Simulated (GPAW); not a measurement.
# ScS (Fm-3m) in GPAW: notebook

One crystal, ScS, is run at these levels: RPBE+D4, revPBE+D3(BJ), revPBE+D4; tasks: relaxation of cell and atoms.

All numbers are computed with GPAW 26.7.0; they aren't measurements. Logs are shortened: lines on timing, memory, paths and dates and some standing lists are left out, and cuts for length are marked. The log counts tension as positive stress, the text compression.

### Step 1. The structure

Symmetry: Fm-3m, No. 225, cubic system. The conventional cell has a = 5.166 Å, b = 5.166 Å, c = 5.166 Å, α = 90.00°, β = 90.00°, γ = 90.00°. Sc (site symmetry m-3m) has 6 S at 2.58 Å as nearest neighbours. S (site symmetry m-3m) is surrounded by 6 Sc at 2.58 Å.

### Step 2. Relaxation of cell and atoms, RPBE+D4, target pressure 1 GPa, at which the enthalpy is minimised

The input, run.py:

```python
from ase.calculators.mixing import SumCalculator
from ase.filters import FrechetCellFilter
from ase.io import read, write
from ase.optimize import BFGS
from ase.units import GPa
from dftd4.ase import DFTD4
from gpaw import GPAW, PW

atoms = read('POSCAR')

calc = GPAW(mode=PW(600),
            xc='RPBE',
            kpts={'size': (9, 9, 9), 'gamma': True},
            occupations={'name': 'fermi-dirac', 'width': 0.05},
            nbands=19,
            convergence={'density': 1e-05, 'forces': 0.0001},
            maxiter=150,
            txt='gpaw.txt')
atoms.calc = SumCalculator([calc, DFTD4(method='rpbe')])
opt = BFGS(FrechetCellFilter(atoms, scalar_pressure=1 * GPa), trajectory='relax.traj', logfile='-')
done = opt.run(fmax=0.05, steps=100)
calc.write('gs.gpw')
write('result.traj', atoms)
print('Converged:', done)
print('Cell:', atoms.cell.cellpar().round(4))
print('Volume:', round(atoms.get_volume(), 4))
print(atoms.get_scaled_positions().round(5))
```

The input, POSCAR:

```
ScS
1.0
    0.0000000000      2.5830000000      2.5830000000
    2.5830000000      0.0000000000      2.5830000000
    2.5830000000      2.5830000000      0.0000000000
Sc S
1 1
Direct
    0.5000000000      0.5000000000      0.5000000000
    0.0000000000      0.0000000000      0.0000000000
```

Potentials or basis: the program's PAW data sets (release 1.2.1) made for this functional, pw.

Run with:

```bash
OMP_NUM_THREADS=1 python run.py
```

gpaw.txt:

```text
__  _  _
 | _ |_)|_||  |
 |__||  | ||/\| - 26.7.0

Input parameters:
  mode=PW(ecut=600.0),
  convergence={'density': 1e-05, 'forces': 0.0001},
  kpts=MonkhorstPack(size=(9, 9, 9), gamma=True),
  maxiter=150,
  nbands=19,
  occupations=Occupations(name='fermi-dirac', width=0.05),
  xc=XC(name='RPBE')

Diagonalizing LCAO Hamiltonian
Converting LCAO to pw mode

               Sc

       S

Atoms  # Å, Bohr magnetons
|   | symbol |        x |        y |        z |    initial magnetic moments |
|---|--------|----------|----------|----------|-----------------------------|
| 0 |     Sc | 2.583000 | 2.583000 | 2.583000 | ( 0.0000,  0.0000,  0.0000) |
| 1 |      S | 0.000000 | 0.000000 | 0.000000 | ( 0.0000,  0.0000,  0.0000) |

Unit cell  # Å
| periodic |        x |        y |        z |  lengths |    angles |
|----------|----------|----------|----------|----------|-----------|
|      yes | 0.000000 | 2.583000 | 2.583000 | 3.652914 | 60.000000 |
|      yes | 2.583000 | 0.000000 | 2.583000 | 3.652914 | 60.000000 |
|      yes | 2.583000 | 2.583000 | 0.000000 | 3.652914 | 60.000000 |

Number of symmetries: 48
[... 51 lines left out ...]

BZ-sampling:
  Number of BZ points: 729
  Number of IBZ points: 35

  Monkhorst-Pack size: [9, 9, 9]
  Monkhorst-Pack shift: [0, 0, 0]

K-points  # in reciprocal-cell coordinates
|     |                                coordinates |     weight |
|-----|--------------------------------------------|------------|
|   0 | (  0.00000000,   0.00000000,   0.00000000) | 0.00137174 |
|   1 | (  0.11111111,   0.11111111,   0.00000000) | 0.00823045 |
|   2 | (  0.11111111,   0.11111111,   0.11111111) | 0.01097394 |
|   3 | (  0.22222222,   0.11111111,   0.11111111) | 0.01646091 |
|   4 | (  0.22222222,   0.22222222,   0.00000000) | 0.00823045 |
|   5 | (  0.22222222,   0.22222222,   0.11111111) | 0.03292181 |
|   6 | (  0.22222222,   0.22222222,   0.22222222) | 0.01097394 |
|   7 | (  0.33333333,   0.22222222,   0.11111111) | 0.03292181 |
|   8 | (  0.33333333,   0.22222222,   0.22222222) | 0.03292181 |
|   9 | (  0.33333333,   0.33333333,  -0.33333333) | 0.01646091 |
| ... |                                            |            |
|  34 | (  0.44444444,   0.44444444,   0.44444444) | 0.01097394 |

Plane wave coefficients: 1167
Cutoff: 600.0 eV

Spin-components: 1 (collinear spins)
Bands:           19
Projectors:      11
Spin-degeneracy: 2
Datatype:        complex128

Parallelization:
  kpt:    1
  domain: 1
  band:   1

Density:
  Valence electrons: 17.0
  Components: 1
  Grid points: [21 21 21]
  Charge: 0.0  # |e|
[... 122 lines left out ...]
Fermi level: 9.645
Eigenvalues  # (at kpt = [0.000, 0.000, 0.000])
| band index |      eig [eV] | occ [0-2] |
|------------|---------------|-----------|
|          0 |       -40.846 |     2.000 |
|        ... |               |           |
|          3 |       -19.389 |     2.000 |
|          4 |        -6.021 |     2.000 |
|          5 |         6.589 |     2.000 |
|          6 |         6.589 |     2.000 |
|          7 |         6.589 |     2.000 |
|          8 |         9.334 |     1.996 |
[... 8 lines left out ...]
|         17 |        19.860 |     0.000 |
|         18 |        23.357 |     0.000 |

No gap
No difference between direct/indirect transitions

Stress tensor  # eV/Ang^3
|         x |         y |         z |
|-----------|-----------|-----------|
| -0.036177 |  0.000000 |  0.000000 |
|  0.000000 | -0.036177 | -0.000000 |
|  0.000000 | -0.000000 | -0.036177 |

Forces  # eV/Ang
|       x |        y |        z |
|---------|----------|----------|
| 0.00000 | -0.00000 | -0.00000 |  # Sc   0
| 0.00000 |  0.00000 |  0.00000 |  # S    1

Diagonalizing LCAO Hamiltonian
Converting LCAO to pw mode

               Sc

       S

Atoms  # Å, Bohr magnetons
|   | symbol |         x |         y |        z |    initial magnetic moments |
|---|--------|-----------|-----------|----------|-----------------------------|
| 0 |     Sc |  2.577281 |  2.577281 | 2.577281 | ( 0.0000,  0.0000,  0.0000) |
| 1 |      S | -0.000000 | -0.000000 | 0.000000 | ( 0.0000,  0.0000,  0.0000) |

Unit cell  # Å
| periodic |        x |        y |        z |  lengths |    angles |
|----------|----------|----------|----------|----------|-----------|
|      yes | 0.000000 | 2.577281 | 2.577281 | 3.644825 | 59.999998 |
|      yes | 2.577281 | 0.000000 | 2.577281 | 3.644825 | 59.999998 |
|      yes | 2.577281 | 2.577281 | 0.000000 | 3.644825 | 59.999998 |

Number of symmetries: 12
Symmetry operations  # r_c * U_cc + t_c -> r_c
|    | kind |            matrix            |
|----|------|------------------------------|
|  0 |  E   |  1, 0, 0,  0, 1, 0,  0, 0, 1 |
|  1 |  σ   |  1, 0, 0,  0, 0, 1,  0, 1, 0 |
|  2 |  σ   |  0, 1, 0,  1, 0, 0,  0, 0, 1 |
|  3 |  C3  |  0, 1, 0,  0, 0, 1,  1, 0, 0 |
|  4 |  C3  |  0, 0, 1,  1, 0, 0,  0, 1, 0 |
|  5 |  σ   |  0, 0, 1,  0, 1, 0,  1, 0, 0 |
|  6 |  C2  |  0, 0,-1,  0,-1, 0, -1, 0, 0 |
|  7 |  S6  |  0, 0,-1, -1, 0, 0,  0,-1, 0 |
|  8 |  S6  |  0,-1, 0,  0, 0,-1, -1, 0, 0 |
|  9 |  C2  |  0,-1, 0, -1, 0, 0,  0, 0,-1 |
| 10 |  C2  | -1, 0, 0,  0, 0,-1,  0,-1, 0 |
| 11 |  i   | -1, 0, 0,  0,-1, 0,  0, 0,-1 |

BZ-sampling:
  Number of BZ points: 729
  Number of IBZ points: 85

  Monkhorst-Pack size: [9, 9, 9]
  Monkhorst-Pack shift: [0, 0, 0]

K-points  # in reciprocal-cell coordinates
|     |                                coordinates |     weight |
|-----|--------------------------------------------|------------|
|   0 | (  0.00000000,   0.00000000,   0.00000000) | 0.00137174 |
|   1 | (  0.11111111,   0.00000000,  -0.11111111) | 0.00823045 |
|   2 | (  0.11111111,   0.00000000,   0.00000000) | 0.00823045 |
|   3 | (  0.11111111,   0.11111111,  -0.11111111) | 0.00823045 |
|   4 | (  0.11111111,   0.11111111,   0.00000000) | 0.00823045 |
|   5 | (  0.11111111,   0.11111111,   0.11111111) | 0.00274348 |
|   6 | (  0.22222222,  -0.11111111,  -0.11111111) | 0.00823045 |
|   7 | (  0.22222222,   0.00000000,  -0.22222222) | 0.00823045 |
|   8 | (  0.22222222,   0.00000000,  -0.11111111) | 0.01646091 |
|   9 | (  0.22222222,   0.00000000,   0.00000000) | 0.00823045 |
| ... |                                            |            |
|  84 | (  0.44444444,   0.44444444,   0.44444444) | 0.00274348 |
[... 142 lines left out ...]
Fermi level: 9.716
Eigenvalues  # (at kpt = [0.000, 0.000, 0.000])
| band index |      eig [eV] | occ [0-2] |
|------------|---------------|-----------|
|          0 |       -40.754 |     2.000 |
|        ... |               |           |
|          3 |       -19.297 |     2.000 |
|          4 |        -5.977 |     2.000 |
|          5 |         6.666 |     2.000 |
|          6 |         6.666 |     2.000 |
|          7 |         6.666 |     2.000 |
|          8 |         9.400 |     1.996 |
[... 8 lines left out ...]
|         17 |        19.979 |     0.000 |
|         18 |        23.495 |     0.000 |

No gap
No difference between direct/indirect transitions

Stress tensor  # eV/Ang^3
|         x |         y |         z |
|-----------|-----------|-----------|
| -0.041099 |  0.000000 |  0.000000 |
|  0.000000 | -0.041099 |  0.000000 |
|  0.000000 |  0.000000 | -0.041099 |

Forces  # eV/Ang
|        x |        y |        z |
|----------|----------|----------|
|  0.00000 | -0.00000 | -0.00000 |  # Sc   0
| -0.00000 |  0.00000 | -0.00000 |  # S    1

Interpolating wave functions to new cell

               Sc

       S

Atoms  # Å, Bohr magnetons
|   | symbol |        x |        y |        z |    initial magnetic moments |
|---|--------|----------|----------|----------|-----------------------------|
| 0 |     Sc | 2.559062 | 2.559062 | 2.559062 | ( 0.0000,  0.0000,  0.0000) |
| 1 |      S | 0.000000 | 0.000000 | 0.000000 | ( 0.0000,  0.0000,  0.0000) |

Unit cell  # Å
| periodic |        x |        y |        z |  lengths |    angles |
|----------|----------|----------|----------|----------|-----------|
|      yes | 0.000000 | 2.559062 | 2.559062 | 3.619060 | 59.999990 |
|      yes | 2.559062 | 0.000000 | 2.559062 | 3.619060 | 59.999990 |
|      yes | 2.559062 | 2.559062 | 0.000000 | 3.619060 | 59.999990 |

Number of symmetries: 12
Symmetry operations  # r_c * U_cc + t_c -> r_c
|    | kind |            matrix            |
|----|------|------------------------------|
|  0 |  E   |  1, 0, 0,  0, 1, 0,  0, 0, 1 |
|  1 |  σ   |  1, 0, 0,  0, 0, 1,  0, 1, 0 |
|  2 |  σ   |  0, 1, 0,  1, 0, 0,  0, 0, 1 |
|  3 |  C3  |  0, 1, 0,  0, 0, 1,  1, 0, 0 |
|  4 |  C3  |  0, 0, 1,  1, 0, 0,  0, 1, 0 |
|  5 |  σ   |  0, 0, 1,  0, 1, 0,  1, 0, 0 |
|  6 |  C2  |  0, 0,-1,  0,-1, 0, -1, 0, 0 |
|  7 |  S6  |  0, 0,-1, -1, 0, 0,  0,-1, 0 |
|  8 |  S6  |  0,-1, 0,  0, 0,-1, -1, 0, 0 |
|  9 |  C2  |  0,-1, 0, -1, 0, 0,  0, 0,-1 |
| 10 |  C2  | -1, 0, 0,  0, 0,-1,  0,-1, 0 |
| 11 |  i   | -1, 0, 0,  0,-1, 0,  0, 0,-1 |

BZ-sampling:
  Number of BZ points: 729
  Number of IBZ points: 85

  Monkhorst-Pack size: [9, 9, 9]
  Monkhorst-Pack shift: [0, 0, 0]

K-points  # in reciprocal-cell coordinates
|     |                                coordinates |     weight |
|-----|--------------------------------------------|------------|
|   0 | (  0.00000000,   0.00000000,   0.00000000) | 0.00137174 |
|   1 | (  0.11111111,   0.00000000,  -0.11111111) | 0.00823045 |
|   2 | (  0.11111111,   0.00000000,   0.00000000) | 0.00823045 |
|   3 | (  0.11111111,   0.11111111,  -0.11111111) | 0.00823045 |
|   4 | (  0.11111111,   0.11111111,   0.00000000) | 0.00823045 |
|   5 | (  0.11111111,   0.11111111,   0.11111111) | 0.00274348 |
|   6 | (  0.22222222,  -0.11111111,  -0.11111111) | 0.00823045 |
|   7 | (  0.22222222,   0.00000000,  -0.22222222) | 0.00823045 |
|   8 | (  0.22222222,   0.00000000,  -0.11111111) | 0.01646091 |
|   9 | (  0.22222222,   0.00000000,   0.00000000) | 0.00823045 |
| ... |                                            |            |
|  84 | (  0.44444444,   0.44444444,   0.44444444) | 0.00274348 |
[... 142 lines left out ...]
Fermi level: 9.945
Eigenvalues  # (at kpt = [0.000, 0.000, 0.000])
| band index |      eig [eV] | occ [0-2] |
|------------|---------------|-----------|
|          0 |       -40.456 |     2.000 |
|        ... |               |           |
|          3 |       -19.002 |     2.000 |
|          4 |        -5.836 |     2.000 |
|          5 |         6.916 |     2.000 |
|          6 |         6.916 |     2.000 |
|          7 |         6.916 |     2.000 |
|          8 |         9.615 |     1.997 |
[... 8 lines left out ...]
|         17 |        20.366 |     0.000 |
|         18 |        23.941 |     0.000 |

No gap
No difference between direct/indirect transitions

Stress tensor  # eV/Ang^3
|         x |         y |         z |
|-----------|-----------|-----------|
| -0.057768 |  0.000000 |  0.000000 |
|  0.000000 | -0.057768 |  0.000000 |
|  0.000000 |  0.000000 | -0.057768 |

Forces  # eV/Ang
|        x |        y |       z |
|----------|----------|---------|
|  0.00000 | -0.00000 | 0.00000 |  # Sc   0
| -0.00000 |  0.00000 | 0.00000 |  # S    1

# Writing to gs.gpw (mode='')
```

Wall time 1.7 min (1 thread of Arm Neoverse V1, shared host); peak memory 0.24 GiB.

Results:

```
Free energy                                            : -13.3357 eV
Relaxed volume                                         : 16.76 Å³/atom
Relaxed cell                                           : a = 3.619 Å, b = 3.619 Å, c = 3.619 Å, α = 60.00°, β = 60.00°, γ = 60.00°
Space group after relaxing (to 0.05 Å)                 : Fm-3m (No. 225)
Energy change on relaxing (the enthalpy is what falls) : -1.2 meV/atom
Ionic steps                                            : 3
Pressure after relaxing                                : 1.1 GPa
Band gap on the k mesh                                 : none (metal or under the smearing width)
Dispersion energy per atom                             : -0.804 eV
```

The path:
```
step  energy change (eV)  largest force (eV/Å)  pressure (GPa)  volume (Å³)
   1              0.0000                0.0000           -1.89        34.47
   2             -0.0022                0.0000           -1.21        34.24
   3             -0.0024                0.0000            1.08        33.52
```

Final structure:
```yaml
crystal:
  lattice:
    - [0.00000, 2.55906, 2.55906]
    - [2.55906, 0.00000, 2.55906]
    - [2.55906, 2.55906, 0.00000]
  atoms:
    - { symbol: Sc, position: [0.50000, 0.50000, 0.50000] }
    - { symbol: S, position: [0.00000, 0.00000, 0.00000] }
```

Caveat: the real-space grid changes only in steps as the cell moves; pairwise dispersion overbinds metals, which lowers pressure and volume.

### Step 3. Relaxation of cell and atoms, revPBE+D3(BJ)

The input, run.py:

```python
from ase.calculators.mixing import SumCalculator
from ase.filters import FrechetCellFilter
from ase.io import read, write
from ase.optimize import FIRE
from dftd3.ase import DFTD3
from gpaw import GPAW, PW

atoms = read('POSCAR')

calc = GPAW(mode=PW(600),
            xc='revPBE',
            kpts={'size': (9, 9, 9), 'gamma': True},
            occupations={'name': 'fermi-dirac', 'width': 0.05},
            nbands=19,
            convergence={'density': 1e-05, 'forces': 0.0001},
            maxiter=150,
            txt='gpaw.txt')
atoms.calc = SumCalculator([calc, DFTD3(method='revpbe', damping='d3bj')])
opt = FIRE(FrechetCellFilter(atoms), trajectory='relax.traj', logfile='-')
done = opt.run(fmax=0.05, steps=60)
calc.write('gs.gpw')
write('result.traj', atoms)
print('Converged:', done)
print('Cell:', atoms.cell.cellpar().round(4))
print('Volume:', round(atoms.get_volume(), 4))
print(atoms.get_scaled_positions().round(5))
```

POSCAR is that of step 2.

Potentials or basis: the program's PAW data sets (release 1.2.1) made for this functional, pw.

Run with:

```bash
OMP_NUM_THREADS=1 python run.py
```

Wall time 62 s (1 thread of Arm Neoverse V1, shared host); peak memory 0.22 GiB.

It converged, with:

```
Free energy                            : -13.6233 eV
Relaxed volume                         : 16.76 Å³/atom
Relaxed cell                           : a = 3.619 Å, b = 3.619 Å, c = 3.619 Å, α = 60.00°, β = 60.00°, γ = 60.00°
Space group after relaxing (to 0.05 Å) : Fm-3m (No. 225)
Energy gained by relaxing              : 5.6 meV/atom
Ionic steps                            : 4
Pressure after relaxing                : -0.4 GPa
Band gap on the k mesh                 : none (metal or under the smearing width)
Dispersion energy per atom             : -0.888 eV
```

The path:
| step | energy change (eV) | largest force (eV/Å) | pressure (GPa) | volume (Å³) |
| --- | --- | --- | --- | --- |
| 1 | 0.0000 | 0.0000 | -3.36 | 34.47 |
| 2 | -0.0036 | 0.0000 | -2.82 | 34.28 |
| 3 | -0.0084 | 0.0000 | -1.79 | 33.94 |
| 4 | -0.0113 | 0.0000 | -0.40 | 33.51 |

Final structure:
```xyz
2
Lattice="0.0000 2.5589 2.5589 2.5589 0.0000 2.5589 2.5589 2.5589 0.0000" Properties=species:S:1:pos:R:3 pbc="T T T"
Sc    2.5589    2.5589    2.5589
S     0.0000    0.0000    0.0000
```

Levels at points of the mesh, in eV from the Fermi level:
| k point | band 6 | band 7 | band 8 | band 9 | band 10 | band 11 | band 12 | band 13 |
| --- | --- | --- | --- | --- | --- | --- | --- | --- |
| (0.00, 0.00, 0.00) | -3.01 | -3.01 | -3.01 | -0.33 | -0.33 | -0.33 | 0.20 | 0.20 |

Caveat: the real-space grid changes only in steps as the cell moves; pairwise dispersion overbinds metals, which lowers pressure and volume.

### Step 4. Relaxation of cell and atoms, revPBE+D4

run.py, as its differences from that of step 3:

```diff
@@ -1,9 +1,16 @@
+from ase import Atoms
 from ase.calculators.mixing import SumCalculator
 from ase.filters import FrechetCellFilter
-from ase.io import read, write
+from ase.io import write
 from ase.optimize import FIRE
-from dftd3.ase import DFTD3
+from dftd4.ase import DFTD4
 from gpaw import GPAW, PW
 
-atoms = read('POSCAR')
+atoms = Atoms(['Sc', 'S'],
+              cell=[[0.0, 2.583, 2.583],
+                    [2.583, 0.0, 2.583],
+                    [2.583, 2.583, 0.0]],
+              scaled_positions=[[0.5, 0.5, 0.5],
+                                [0.0, 0.0, 0.0]],
+              pbc=True)
 
@@ -17,3 +24,3 @@
             txt='gpaw.txt')
-atoms.calc = SumCalculator([calc, DFTD3(method='revpbe', damping='d3bj')])
+atoms.calc = SumCalculator([calc, DFTD4(method='revpbe')])
 opt = FIRE(FrechetCellFilter(atoms), trajectory='relax.traj', logfile='-')
```

Run with:

```bash
OMP_NUM_THREADS=1 python run.py
```

It took 2.1 min on 1 thread of Arm Neoverse V1, shared host; peak memory 0.23 GiB.

It converged, with:

```
Free energy                            : -13.2759 eV
Relaxed volume                         : 16.95 Å³/atom
Relaxed cell                           : a = 3.633 Å, b = 3.633 Å, c = 3.633 Å, α = 60.00°, β = 60.00°, γ = 60.00°
Space group after relaxing (to 0.05 Å) : Fm-3m (No. 225)
Energy gained by relaxing              : 1.9 meV/atom
Ionic steps                            : 4
Pressure after relaxing                : -0.2 GPa
Band gap on the k mesh                 : none (metal or under the smearing width)
Dispersion energy per atom             : -0.705 eV
```

The path:
| step | energy change (eV) | largest force (eV/Å) | pressure (GPa) | volume (Å³) |
| --- | --- | --- | --- | --- |
| 1 | 0.0000 | 0.0000 | -1.97 | 34.47 |
| 2 | -0.0012 | 0.0000 | -1.65 | 34.36 |
| 3 | -0.0029 | 0.0000 | -1.04 | 34.16 |
| 4 | -0.0038 | 0.0000 | -0.24 | 33.90 |

Final structure:
```
CELL_PARAMETERS angstrom
0.00000 2.56882 2.56882
2.56882 0.00000 2.56882
2.56882 2.56882 0.00000
ATOMIC_POSITIONS crystal
Sc 0.50000 0.50000 0.50000
S 0.00000 0.00000 0.00000
```

Levels at points of the mesh, in eV from the Fermi level:
| k point | band 6 | band 7 | band 8 | band 9 | band 10 | band 11 |
| --- | --- | --- | --- | --- | --- | --- |
| (0.00, 0.00, 0.00) | -3.03 | -3.03 | -3.03 | -0.32 | -0.32 | -0.32 |

Caveat: the real-space grid changes only in steps as the cell moves; pairwise dispersion overbinds metals, which lowers pressure and volume.

### Step 5. Overview

| level | cell | optimizer | max steps | target pressure | gap on the mesh (eV) | pressure (GPa) | relaxed volume (Å³/atom) |
| --- | --- | --- | --- | --- | --- | --- | --- |
| RPBE+D4 | relaxed to 1 GPa | BFGS | 100 | 1 GPa | none | 1.1 | - |
| revPBE+D3(BJ) | relaxed | FIRE | 60 | - | none | -0.4 | 16.76 |
| revPBE+D4 | relaxed | FIRE | 60 | - | none | -0.2 | 16.95 |

Alike in all rows: task relaxation of cell and atoms; potentials or basis the program's PAW data sets (release 1.2.1) made for this functional, pw; no spin polarisation; k mesh 9 × 9 × 9; cutoff (eV) 600; smearing fermi-dirac 0.05 eV.

Caveats: the real-space grid changes only in steps as the cell moves; pairwise dispersion overbinds metals, which lowers pressure and volume.

Total energies depend on the potentials used, so only differences within one code and one set of settings carry meaning.
